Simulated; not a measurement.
Before relaxation, NH put at a hollow C-C site (C, P6_3/mmc (No. 194), (0 0 1) face):

```
C N H
1.0
     2.49881    0.00000    0.00000
    -1.24941    2.16404    0.00000
     0.00000    0.00000   24.68345
C N H
6 1 1
Direct
  0.66667 0.33333 0.34436
  0.33333 0.66667 0.36553
  0.33333 0.66667 0.42864
  0.66667 0.33333 0.44205
  0.66667 0.33333 0.56858
  0.33333 0.66667 0.56876
  0.00000 0.00000 0.58092
  0.93558 0.91040 0.62143
```

All numbers below come from DFT PBEsol, scalar-relativistic, plane waves, PAW. Plane waves to 420 eV, a k mesh through Γ of 12×12×1 on the computed 8-atom cell and Gaussian smearing (0.05 eV); collinear spin from starting moments 0 0 0 0 0 0 2 0 μB. A dipole correction removes the field between periodic images along c.

Atoms 1, 2, 3 (counted from 1) are held. The cell is fixed. Force threshold 0.03 eV/Å.

**Question.** Where does it end?

**Answer.** The energy falls by 19.212 eV in 23 steps, to:

```
C N H
1.0
     2.49881    0.00000    0.00000
    -1.24941    2.16404    0.00000
     0.00000    0.00000   24.68345
C N H
6 1 1
Direct
  0.66667 0.33333 0.34436
  0.33333 0.66667 0.36553
  0.33333 0.66667 0.42864
  0.66685 0.33334 0.44974
  0.66908 0.33554 0.51241
  0.34037 0.67119 0.53530
  0.33713 0.65353 0.59201
  0.33380 0.05511 0.60788
```

The end is the local minimum or symmetric point that this start leads to. Slab atoms move by up to 1.4 Å, so the face has restacked or been rebuilt, and the fall in energy includes that. The slab is only 4.7 Å thick, so the energy isn't converged with thickness.

Cost: 1 run of about 17 core-minutes, on Intel Xeon 6975P-C (Granite Rapids) (shared hosts).